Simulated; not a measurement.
Runs of the program on TiS. It takes space group P-6m2 (No. 187, hexagonal). Conventional cell: a = 3.267 Å, b = 3.267 Å, c = 3.217 Å, α = 90.00°, β = 90.00°, γ = 120.00°. Ti (site symmetry -6m2) is surrounded by 6 S at 2.48 Å. S (site symmetry -6m2) is surrounded by 6 Ti at 2.48 Å. The cell comes from a database or a generator and needn't be the stable form of this composition.

| task | level | potentials or basis | spin | cell | k mesh | cutoff (eV) | smearing | points for each segment of the path | other keys | mesh quality | gap on the mesh (eV) | pressure (GPa) | largest force (eV/Å) |
| --- | --- | --- | --- | --- | --- | --- | --- | --- | --- | --- | --- | --- | --- |
| band structure | PBE+D3(BJ) | SPMS NC | off | as given | 9 × 9 × 8 | 707 | methfessel-paxton 0.05 eV | 14 | - | not flagged | none | -5.9 | - |
| Wannier functions | PBE+D4 | JTH PAW | off | as given | 9 × 9 × 8 | 1230 | fixed | - | - | not flagged | none | - | - |
| atomic charges | r2SCAN+D3(BJ)-ATM | PseudoDojo standard (PBEsol files) | off | as given | 9 × 9 × 8 | 1143 | gaussian 0.1 eV | - | - | not flagged | none | -3.2 | - |
| single point | RPBE+D4 | PseudoDojo standard (PBEsol files) | collinear, ferromagnetic start | cell strained at random at fixed volume | 7 × 7 × 6 | 1143 | tetrahedron | - | - | not flagged | none | -4.9 | 0.04 |
| density of states | B3LYP | PseudoDojo standard (PBE files) | off | volume scaled by 0.88 | 6 × 6 × 6 | 700 | fermi-dirac 0.05 eV | - | basis.ecutwfc = 700 eV; … | coarse | none | 28.4 | - |
| band structure | r2SCAN+D4 | built-in PAW | SOC, no magnetisation | atoms moved at random, drawn with an rms of 0.05 Å | 7 × 7 × 6 | 500 | methfessel-paxton 0.01 eV | 14 | hamiltonian.pseudopotentials = kind paw_fr; … | not flagged | none | -1.4 | 0.56 |
| projected density of states | HSE06+D3(BJ)-ATM | built-in PAW earlier set | off | as given | 5 × 5 × 5 | 740 | cold 0.15 eV | - | - | coarse | none | (a) | - |

Fill in the values left out.

(a) -10.3.

Caveats: some runs use coarse meshes; pairwise dispersion overbinds metals, which lowers pressure and volume (some runs); the potentials were made for another functional, which shifts forces and pressure (some runs); the thresholds are loose for stress (some runs); the PAW data sets come from PBE, with cores solved anew for the run's functional, which leaves a small shift of forces and pressure (some runs); the meta-GGA runs on potentials made for a GGA (some runs); with tetrahedron occupations forces and stress needn't match the slope of the energy (some runs); the starting moments weren't kept (some runs).

A gap of «none» marks a metal or a gap under the smearing width.

Cost: 7 timed runs behind this (inputs of 2 atoms) took 11 to 98 s of wall time each (median 47 s), on one thread of Arm Neoverse V1. Among them: PBE+D3(BJ) band structure, 11 s; RPBE+D4 single point, 97 s; r2SCAN+D4 band structure with spin-orbit coupling, 98 s. Launch command: `dft run input.yaml --threads 1 --pin off --max-ram 2560MiB --backend cpu --events-out ev --progress --plain --runs-dir out`. Each time covers all that its run computed. The hosts were shared with other jobs. The program was a development build.
